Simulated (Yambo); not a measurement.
# SnS (Fm-3m) in Yambo: notebook

One crystal, SnS, is run at these levels: PBEsol; tasks: optical spectrum.

All numbers are computed with Yambo 5.3.0; they aren't measurements. Logs are shortened: lines on timing, memory, paths and dates and some standing lists are left out, and cuts for length are marked.

**1. The crystal as given**

Symmetry: Fm-3m, No. 225, cubic system. The conventional cell has a = 5.800 Å, b = 5.800 Å, c = 5.800 Å, α = 90.00°, β = 90.00°, γ = 90.00°. Sn (site symmetry m-3m) has 6 S at 2.90 Å as nearest neighbours. S (site symmetry m-3m) is surrounded by 6 Sn at 2.90 Å.

Measurements of this composition are mostly on another form, of space group No. 62.

**2. Optical spectrum, PBEsol**

Contents of optics1.in:

```
optics
chi
Chimod= "HARTREE"
% BndsRnXd
 1 | 30 |
%
NGsBlkXd= 4 Ry
% LongDrXd
 1 | 0 | 0 |
%
% QpntsRXd
 1 | 1 |
%
% EnRngeXd
 0 | 30 | eV
%
% DmRngeXd
 0.2 | 0.2 | eV
%
ETStpsXd= 200
```

Contents of scf.in:

```
&CONTROL
  calculation = 'scf'
  prefix = 'pwscf'
  outdir = './tmp'
  pseudo_dir = './pseudo'
/
&SYSTEM
  ibrav = 0
  nat = 2
  ntyp = 2
  ecutwfc = 72
  nbnd = 16
  occupations = 'smearing'
  smearing = 'fd'
  degauss = 0.00367493
  force_symmorphic = .true.
/
&ELECTRONS
  conv_thr = 4d-10
  electron_maxstep = 120
  mixing_beta = 0.5
/
ATOMIC_SPECIES
Sn   118.7100 Sn.upf
S     32.0600 S.upf
CELL_PARAMETERS bohr
   0.0000000000    5.4802057614    5.4802057614
   5.4802057614    0.0000000000    5.4802057614
   5.4802057614    5.4802057614    0.0000000000
ATOMIC_POSITIONS bohr
Sn     5.4802057614    5.4802057614    5.4802057614
S      0.0000000000    0.0000000000    0.0000000000
K_POINTS automatic
12 12 12 0 0 0
```

Contents of nscf.in:

```
&CONTROL
  calculation = 'nscf'
  prefix = 'pwscf'
  outdir = './tmp'
  pseudo_dir = './pseudo'
/
&SYSTEM
  ibrav = 0
  nat = 2
  ntyp = 2
  ecutwfc = 72
  nbnd = 30
  occupations = 'fixed'
  force_symmorphic = .true.
/
&ELECTRONS
  conv_thr = 1d-08
  diago_full_acc = .true.
  diago_thr_init = 1d-06
/
ATOMIC_SPECIES
Sn   118.7100 Sn.upf
S     32.0600 S.upf
CELL_PARAMETERS bohr
   0.0000000000    5.4802057614    5.4802057614
   5.4802057614    0.0000000000    5.4802057614
   5.4802057614    5.4802057614    0.0000000000
ATOMIC_POSITIONS bohr
Sn     5.4802057614    5.4802057614    5.4802057614
S      0.0000000000    0.0000000000    0.0000000000
K_POINTS automatic
12 12 12 0 0 0
```

Potentials or basis: PseudoDojo 0.4.1 SR PBEsol standard.

Launch:

```console
OMP_NUM_THREADS=1 pw.x -in scf.in > scf.out
OMP_NUM_THREADS=1 pw.x -in nscf.in > nscf.out
cd tmp/pwscf.save; p2y; mv SAVE ../..; cd ../..
OMP_NUM_THREADS=1 yambo
OMP_NUM_THREADS=1 yambo -F optics1.in -J optics1 -C optics1_out
```

Yambo's report:

```text
[... sections 02.01 to 02.04 as in the set-up run ...]

  [02.05] Energies & Occupations
  ==============================

  [X] === General ===
  [X] Electronic Temperature                        :  0.000000  0.000000 [eV K]
  [X] Bosonic    Temperature                        :  0.000000  0.000000 [eV K]
  [X] Finite Temperature mode                       : no
  [X] El. density                                   :  0.41002E+24 [cm-3]
  [X] Fermi Level                                   :  8.677791 [eV]

  [X] === Gaps and Widths ===
  [X] Conduction Band Min                           :  0.338717 [eV]
  [X] Valence Band Max                              :  0.000000 [eV]
  [X] Filled Bands                                  :  10
  [X] Empty Bands                                   :  11  30
  [X] Direct Gap                                    :  0.338717 [eV]
  [X] Direct Gap localized at k                     :  14
  [X] Indirect Gap                                  :  0.338717 [eV]
  [X] Indirect Gap between kpts                     :  14  14
  [X] Last valence band width                       :  3.952424 [eV]
  [X] 1st conduction band width                     :  4.474554 [eV]

 [03] Transferred momenta grid and indexing
 ==========================================

 IBZ Q-points                                      :   72
 BZ  Q-points                                      :  1728

 K/Q-points units:
 rlu = crystal or reduced units; cc = cartesian coordinates; iku = interal k-units

 Q [ 1]         [rlu]:  0.000000  0.000000  0.000000
 Q [ 2]         [rlu]: -0.37906E-17  0.31483E-17  0.83333E-01
 Q [ 3]         [rlu]: -0.75812E-17  0.62965E-17  0.16667
 Q [ 4]         [rlu]: -0.95983E-17  0.42795E-17  0.25000
 Q [ 5]         [rlu]: -0.15162E-16  0.12593E-16  0.33333
 Q [ 6]         [rlu]:  0.24535E-18  0.24535E-18  0.41667
 Q [ 7]         [rlu]:  0.19197E-16 -0.85590E-17 -0.50000
 Q [ 8]         [rlu]: -0.18138E-17  0.83333E-01  0.83333E-01
 Q [ 9]         [rlu]: -0.10730E-16  0.83333E-01  0.16667
 Q [10]         [rlu]: -0.21459E-16  0.83333E-01  0.25000
 Q [11]         [rlu]: -0.23476E-16  0.83333E-01  0.33333
 Q [12]         [rlu]: -0.45211E-17  0.83333E-01  0.41667
 Q [13]         [rlu]: -0.13943E-16  0.83333E-01  0.50000
 Q [14]         [rlu]: -0.14647E-17  0.83333E-01 -0.41667
 Q [15]         [rlu]:  0.13322E-16  0.83333E-01 -0.33333
[... 33 lines left out ...]
 Q [49]         [rlu]:  0.083333  0.250000  0.333333
 Q [50]         [rlu]:  0.083333  0.250000  0.416667

 Remaining 22 points informations can be written running with -fatlog

 [04] Dipoles
 ============

  [04.01] Setup: observables and procedures
  =========================================

  [WF-Oscillators/G space/Transverse up loader] Normalization (few states)  min/max  :  0.27669E-16   1.0000

  [WR./optics1//ndb.dipoles]------------------------------------------------------
   Brillouin Zone Q/K grids (IBZ/BZ)                :    72  1728    72  1728
   RL vectors                                       :   4381 [WF]
   Fragmentation                                    : yes
   Electronic Temperature                           :  0.000000 [K]
   Bosonic    Temperature                           :  0.000000 [K]
   DIP band range                                   :   1  30
   DIP band range limits                            :  10  11
   DIP e/h energy range                             : -1.000000 -1.000000 [eV]
   RL vectors in the sum                            :   4381
   [r,Vnl] included                                 : yes
   Bands ordered                                    : yes
   Direct v evaluation                              : no
   Approach used                                    : G-space v
   Dipoles computed                                 : R V P [G-space]
   Wavefunctions                                    : Perdew, Burke & Ernzerhof SOL(X)+Perdew, Burke & Ernzerhof SOL(C)

  [WARNING] [r,Vnl^pseudo] included in position and velocity dipoles.

  [WARNING] In case H contains other non local terms, these are neglected

 [05] Optics
 ===========

 [X-CG] R(p) Tot o/o(of R):    11893   345600      100
```

o-optics1.eel_q1_inv_rpa_dyson:

```text
# Electron Energy Loss @ Q(1):   1.00000000      0.00000000      0.00000000    [q->0 direction]
#
# [ X ] Hartree size                              :   65
# [GEN] GF Energies                               : Perdew, Burke & Ernzerhof SOL(X)+Perdew, Burke & Ernzerhof SOL(C)
# [GEN] Green`s Function                          : T-ordered
#
# [GEN] Gauge                                     : Length
# [GEN] [r,Vnl] included                          : yes
#
#    E[1] [eV]          Im(eel)            Re(eel)            Im(eel_o)          Re(eel_o)
#
        0.000000           0.005664          -0.015909           0.005349          -0.015176
        0.150754           0.006837          -0.015007           0.006457          -0.014349
        0.301508           0.011434          -0.012971           0.010808          -0.012555
        0.452261           0.020789          -0.014998           0.019365          -0.014912
        0.603015           0.023422          -0.024599           0.020972          -0.023662
        0.753769           0.020073          -0.027173           0.017815          -0.025483
[... 192 lines left out ...]
        29.84925           0.550181          -1.532148           0.279484          -1.429391
        30.00000           0.513373          -1.566284           0.283680          -1.436641
#
```

Run time: 2.7 min. Hardware: 1 thread of Arm Neoverse V1, shared host; peak memory 0.75 GiB.

Results:

| Property | Result |
| --- | --- |
| Band gap on the k mesh, mean-field level | 0.34 eV, direct |
| Absorption peak | 0.30 eV |
| Electronic dielectric constant along the field | 55.79 |
| Electronic dielectric constant along the field, independent particles | 58.61 |
| Peak of the energy-loss function | 15.1 eV |

Dielectric function (along the field direction of the input):
| energy (eV) | real part | imaginary part |
| --- | --- | --- |
| 0.30 | 43.39 | 38.24 |
| 0.90 | 24.95 | 18.61 |
| 1.51 | 20.18 | 23.25 |
| 2.26 | 3.44 | 23.58 |
| 2.86 | -3.94 | 23.46 |
| 3.62 | -6.00 | 13.70 |
| 4.22 | -5.32 | 7.66 |
| 4.97 | -3.77 | 5.91 |
| 5.58 | -3.47 | 4.26 |
| 6.33 | -1.88 | 3.21 |
| 6.93 | -1.09 | 3.55 |
| 7.69 | -1.54 | 2.57 |
| 8.29 | -0.97 | 2.72 |
| 9.05 | -1.36 | 2.15 |
| 9.65 | -1.07 | 1.76 |
| 10.40 | -0.84 | 1.45 |
| 11.01 | -0.68 | 1.23 |
| 11.76 | -0.50 | 1.19 |
| 12.36 | -0.64 | 0.98 |
| 13.12 | -0.44 | 0.74 |
| 13.72 | -0.28 | 0.54 |
| 14.47 | -0.11 | 0.47 |
| 15.08 | 0.03 | 0.42 |
| 15.83 | 0.15 | 0.39 |
| 16.43 | 0.19 | 0.37 |
| 17.19 | 0.35 | 0.31 |
| 17.79 | 0.38 | 0.30 |
| 18.54 | 0.53 | 0.30 |
| 19.15 | 0.55 | 0.39 |
| 19.90 | 0.52 | 0.38 |

Energy-loss function:
```tsv
energy (eV)	loss
0.0	0.006
1.4	0.023
2.6	0.040
3.9	0.065
5.3	0.133
6.5	0.250
7.8	0.335
9.2	0.350
10.4	0.515
11.8	0.718
13.1	1.001
14.3	1.810
15.7	2.280
16.9	1.817
18.2	0.931
19.6	0.907
20.8	0.766
22.2	0.476
23.5	0.562
24.7	0.476
26.1	0.636
27.4	0.747
28.6	0.690
30.0	0.513
```

Caveat: these spectra lack excitons; spin-orbit coupling is left out, which moves the levels of the heavy elements. A k mesh can miss the band edges.

**3. Optical spectrum, PBEsol**

Contents of optics2.in:

```
optics
chi
tddft
Chimod= "ALDA"
% BndsRnXd
 1 | 30 |
%
NGsBlkXd= 1 Ry
% LongDrXd
 1 | 0 | 0 |
%
% QpntsRXd
 1 | 1 |
%
% EnRngeXd
 0 | 15 | eV
%
% DmRngeXd
 0.05 | 0.05 | eV
%
ETStpsXd= 200
FxcGRLc= 1 Ry
VXCRLvcs= 1 Ry
```

scf.in is that of step 2.

nscf.in is that of step 2.

Potentials or basis: PseudoDojo 0.4.1 SR PBEsol standard.

Launch:

```console
OMP_NUM_THREADS=1 pw.x -in scf.in > scf.out
OMP_NUM_THREADS=1 pw.x -in nscf.in > nscf.out
cd tmp/pwscf.save; p2y; mv SAVE ../..; cd ../..
OMP_NUM_THREADS=1 yambo
OMP_NUM_THREADS=1 yambo -F optics2.in -J optics2 -C optics2_out
```

Yambo's report:

```text
[... sections 02.01 to 02.04 as in the set-up run ...]

  [02.05] Energies & Occupations
  ==============================

  [X] === General ===
  [X] Electronic Temperature                        :  0.000000  0.000000 [eV K]
  [X] Bosonic    Temperature                        :  0.000000  0.000000 [eV K]
  [X] Finite Temperature mode                       : no
  [X] El. density                                   :  0.41002E+24 [cm-3]
  [X] Fermi Level                                   :  8.677791 [eV]

  [X] === Gaps and Widths ===
  [X] Conduction Band Min                           :  0.338717 [eV]
  [X] Valence Band Max                              :  0.000000 [eV]
  [X] Filled Bands                                  :  10
  [X] Empty Bands                                   :  11  30
  [X] Direct Gap                                    :  0.338717 [eV]
  [X] Direct Gap localized at k                     :  14
  [X] Indirect Gap                                  :  0.338717 [eV]
  [X] Indirect Gap between kpts                     :  14  14
  [X] Last valence band width                       :  3.952424 [eV]
  [X] 1st conduction band width                     :  4.474554 [eV]

 [03] Transferred momenta grid and indexing
 ==========================================

 IBZ Q-points                                      :   72
 BZ  Q-points                                      :  1728

 K/Q-points units:
 rlu = crystal or reduced units; cc = cartesian coordinates; iku = interal k-units

 Q [ 1]         [rlu]:  0.000000  0.000000  0.000000
 Q [ 2]         [rlu]: -0.37906E-17  0.31483E-17  0.83333E-01
 Q [ 3]         [rlu]: -0.75812E-17  0.62965E-17  0.16667
 Q [ 4]         [rlu]: -0.95983E-17  0.42795E-17  0.25000
 Q [ 5]         [rlu]: -0.15162E-16  0.12593E-16  0.33333
 Q [ 6]         [rlu]:  0.24535E-18  0.24535E-18  0.41667
 Q [ 7]         [rlu]:  0.19197E-16 -0.85590E-17 -0.50000
 Q [ 8]         [rlu]: -0.18138E-17  0.83333E-01  0.83333E-01
 Q [ 9]         [rlu]: -0.10730E-16  0.83333E-01  0.16667
 Q [10]         [rlu]: -0.21459E-16  0.83333E-01  0.25000
 Q [11]         [rlu]: -0.23476E-16  0.83333E-01  0.33333
 Q [12]         [rlu]: -0.45211E-17  0.83333E-01  0.41667
 Q [13]         [rlu]: -0.13943E-16  0.83333E-01  0.50000
 Q [14]         [rlu]: -0.14647E-17  0.83333E-01 -0.41667
 Q [15]         [rlu]:  0.13322E-16  0.83333E-01 -0.33333
[... 33 lines left out ...]
 Q [49]         [rlu]:  0.083333  0.250000  0.333333
 Q [50]         [rlu]:  0.083333  0.250000  0.416667

 Remaining 22 points informations can be written running with -fatlog

 [04] Dipoles
 ============

  [04.01] Setup: observables and procedures
  =========================================

  [WF-Oscillators/G space/Transverse up loader] Normalization (few states)  min/max  :  0.27669E-16   1.0000

  [WR./optics2//ndb.dipoles]------------------------------------------------------
   Brillouin Zone Q/K grids (IBZ/BZ)                :    72  1728    72  1728
   RL vectors                                       :   4381 [WF]
   Fragmentation                                    : yes
   Electronic Temperature                           :  0.000000 [K]
   Bosonic    Temperature                           :  0.000000 [K]
   DIP band range                                   :   1  30
   DIP band range limits                            :  10  11
   DIP e/h energy range                             : -1.000000 -1.000000 [eV]
   RL vectors in the sum                            :   4381
   [r,Vnl] included                                 : yes
   Bands ordered                                    : yes
   Direct v evaluation                              : no
   Approach used                                    : G-space v
   Dipoles computed                                 : R V P [G-space]
   Wavefunctions                                    : Perdew, Burke & Ernzerhof SOL(X)+Perdew, Burke & Ernzerhof SOL(C)

  [WARNING] [r,Vnl^pseudo] included in position and velocity dipoles.

  [WARNING] In case H contains other non local terms, these are neglected

 [05] Optics
 ===========

 [xc] Functional : Perdew, Burke & Ernzerhof SOL(X)+Perdew, Burke & Ernzerhof SOL(C)
 [xc] LIBXC used to calculate xc functional
  PP Number of Atomic Species                      :  2
  NLCC RL compoments                               :  27317
 [X-CG] R(p) Tot o/o(of R):    11893   345600      100
```

It took 2.4 min on 1 thread of Arm Neoverse V1, shared host; peak memory 0.73 GiB.

What came out:

```
Band gap on the k mesh, mean-field level                              : 0.34 eV, direct
Absorption peak                                                       : 0.38 eV
Electronic dielectric constant along the field                        : 67.13
Electronic dielectric constant along the field, independent particles : 68.49
```

Dielectric function (along the field direction of the input):
| energy (eV) | real part | imaginary part |
| --- | --- | --- |
| 0.30 | 104.54 | 86.46 |
| 0.68 | 26.63 | 9.67 |
| 1.06 | 14.64 | 18.94 |
| 1.43 | 23.34 | 19.47 |
| 1.81 | 27.87 | 36.66 |
| 2.19 | -11.00 | 19.80 |
| 2.56 | 15.16 | 21.01 |
| 2.94 | -5.82 | 16.23 |
| 3.32 | -10.73 | 24.59 |
| 3.69 | -7.99 | 13.78 |
| 4.07 | -9.94 | 5.85 |
| 4.45 | -7.15 | 6.49 |
| 4.82 | -3.68 | 5.66 |
| 5.20 | -2.21 | 4.34 |
| 5.58 | -3.73 | 4.13 |
| 5.95 | -2.19 | 3.66 |
| 6.33 | -1.60 | 2.79 |
| 6.71 | -0.58 | 2.87 |
| 7.09 | -1.93 | 4.38 |
| 7.46 | -1.82 | 3.44 |
| 7.84 | -0.81 | 1.61 |
| 8.22 | -1.01 | 2.60 |
| 8.59 | -1.11 | 3.31 |
| 8.97 | -2.23 | 1.98 |
| 9.35 | -1.41 | 1.66 |
| 9.72 | -0.79 | 2.12 |
| 10.10 | -1.25 | 1.80 |
| 10.48 | -0.76 | 1.75 |
| 10.85 | -1.02 | 1.05 |
| 11.23 | -0.85 | 1.18 |
| 11.61 | -0.85 | 1.17 |
| 11.98 | -1.02 | 1.34 |
| 12.36 | -0.75 | 0.73 |
| 12.74 | -0.70 | 0.79 |
| 13.12 | -0.43 | 0.68 |
| 13.49 | -0.43 | 0.54 |
| 13.87 | -0.18 | 0.49 |
| 14.25 | -0.27 | 0.45 |
| 14.62 | -0.08 | 0.38 |
| 15.00 | -0.02 | 0.37 |

Caveat: the LDA kernel is used on GGA states, which is inconsistent by a few percent; these spectra lack excitons; spin-orbit coupling is left out, which moves the levels of the heavy elements.

[end of part 1 of 2]
